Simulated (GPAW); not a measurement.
A run of GPAW 26.7.0 is set up as follows.

File run.py:

```python
from ase import Atoms
from ase.eos import EquationOfState
from ase.io import Trajectory
from ase.units import GPa
from gpaw import GPAW, PW

atoms = Atoms(['Sn', 'Sn', 'Sn', 'Sn', 'O', 'O', 'O', 'O', 'O', 'O', 'O', 'O'],
              cell=[[5.175256, 0.0, 0.0],
                    [0.0, 5.175256, 0.0],
                    [0.0, 0.0, 5.175256]],
              scaled_positions=[[0.0, 0.0, 0.0],
                                [0.5, 0.0, 0.5],
                                [0.5, 0.5, 0.0],
                                [0.0, 0.5, 0.5],
                                [0.661098, 0.838902, 0.161098],
                                [0.838902, 0.161098, 0.661098],
                                [0.161098, 0.661098, 0.838902],
                                [0.338902, 0.338902, 0.338902],
                                [0.661098, 0.661098, 0.661098],
                                [0.838902, 0.338902, 0.161098],
                                [0.161098, 0.838902, 0.338902],
                                [0.338902, 0.161098, 0.838902]],
              pbc=True)

traj = Trajectory('eos.traj', 'w')
volumes, energies = [], []
for x in [0.94, 0.96, 0.98, 1.0, 1.02, 1.04, 1.06]:
    a = atoms.copy()
    a.set_cell(atoms.cell * x**(1 / 3), scale_atoms=True)
    calc = GPAW(mode=PW(800),
                xc='LDA',
                kpts={'size': (4, 4, 4), 'gamma': True},
                occupations={'name': 'fermi-dirac', 'width': 0.05},
                nbands=81,
                convergence={'density': 1e-05, 'energy': 1e-05},
                maxiter=150,
                txt=f'eos-{x:.2f}.txt')
    a.calc = calc
    energies.append(a.get_potential_energy(force_consistent=True))
    volumes.append(a.get_volume())
    p = -a.get_stress()[:3].mean() / GPa
    calc.write(f'eos-{x:.2f}.gpw')
    traj.write(a)
    print(f'{x:.2f} {volumes[-1]:10.4f} A^3 {energies[-1]:14.6f} eV {p:9.3f} GPa', flush=True)

v0, e0, B = EquationOfState(volumes, energies, eos='birchmurnaghan').fit()
print(f'V0 = {v0:.4f} A^3, E0 = {e0:.6f} eV, B0 = {B / GPa:.2f} GPa')
```

Potentials or basis: the program's PAW data sets (release 1.2.1) made for this functional, pw.

The run is started by

```bash
$ OMP_NUM_THREADS=1 python run.py
```

Q: What does it give for the equilibrium volume?

A: 10.76 Å³/atom (rough: see the caveat).

Q: Predict the bulk modulus at fixed shape and positions.

A: 238 GPa (rough).

Energy against volume, from the lowest point:
```
volume (Å³/atom)  energy (meV/atom)
          10.858               0.00
          11.089               6.48
          11.320              19.07
          11.551              36.93
          11.782              59.46
          12.013              86.02
          12.244             116.10
```

Caveat: the minimum lies near or beyond the end of the volumes run; the cell was scaled at fixed shape and fractional positions, which overstates the stiffness of a crystal with free parameters, most of all of layers and chains.

The LDA equation of state behind this (12 atoms in its input) took 8.5 min (wall time) on one thread of AMD EPYC 9R45 (Zen 5). The host was shared, so the time is rough.
